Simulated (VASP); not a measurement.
BP, 4 atoms in the cell. The structure is hexagonal, space group P6_3mc (No. 186). Conventional cell: a = 3.188 Å, b = 3.188 Å, c = 5.290 Å, α = 90.00°, β = 90.00°, γ = 120.00°. B (site symmetry 3m) has 1 P at 1.60 Å as nearest neighbours. P (site symmetry 3m) has 1 B at 1.60 Å as nearest neighbours. Measurements of this composition are mostly on another form, of space group No. 216. The cell isn't the ideal one: all P atoms moved -0.375 Å, as atom 3 along Cartesian [0 0 1].

| Quantity | Value |
| --- | --- |
| Program | VASP 6.6.1 |
| Task | single point |
| Functional | PBE |
| Potentials or basis | VASP PAW PBE potentials, release 64 (B, P) |
| Cutoff | 520 eV |
| k mesh | 12 × 12 × 6 |
| Occupations | gaussian, width 0.05 eV |
| Spin | no spin polarisation |
| Dipole correction | no |
| Further INCAR settings | ALGO = Normal; EDIFF = 1e-06; NBANDS = 16 |

Potentials or basis: VASP PAW PBE potentials, release 64 (B, P).

Command:

```sh
$ cat potpaw_PBE.64/B/POTCAR potpaw_PBE.64/P/POTCAR > POTCAR
$ mpirun -np 1 vasp_std > vasp.out
```

Hardware: 1 thread of Intel(R) Xeon(R) 6975P-C (Granite Rapids) (shared host).

Q: How long does it take, and how much memory?

A: Wall time 18 s on 1 thread of Intel(R) Xeon(R) 6975P-C (Granite Rapids), on a shared host, peak memory 0.18 GiB. Counts: scf iterations 14, k points 76.
